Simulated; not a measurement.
## Zr2O: opening a crack plane

Zr2O, Pn-3m, a = 4.800 Å. The structure is a Materials Project entry; whether it is the stable form wasn't checked. The program: PBEsol, PAW, 420 eV, Γ-centred 10×10×5 mesh on 12 atoms, Gaussian smearing 0.15 eV; no spin polarisation. One cut on (100) per cell of 12 atoms is opened rigidly by x, between planes of O and Zr that stand 1.20 Å apart; y is the energy per area (23.043 Å², 1 eV/Å² = 16.02 J/m²).

| x (Å) | y (J/m²) |
| --- | --- |
| 0.00 | 0.000 |
| 0.50 | ? |
| 1.00 | 1.797 |
| 2.00 | 3.236 |
| 3.00 | 3.706 |
| 6.00 | 3.857 |

Task: Fit the universal binding curve y = W[1 − (1 + x/l) e^(−x/l)] to the other rows, give the peak stress, and predict the missing value.

Result: Least squares gives W = 3.88 J/m² and l = 0.631 Å. The stress dy/dx peaks at x = l with W/(e l) = 22.6 GPa, for rigid faces. At x = 0.50: x/l = 0.792, y = 0.731 J/m². The run gave 0.660 J/m², so the fit is 0.071 J/m² too high, a small miss on the scale of the series.

Cost: 6 runs of about 21 core-minutes in all, on Arm Neoverse V1 (shared hosts).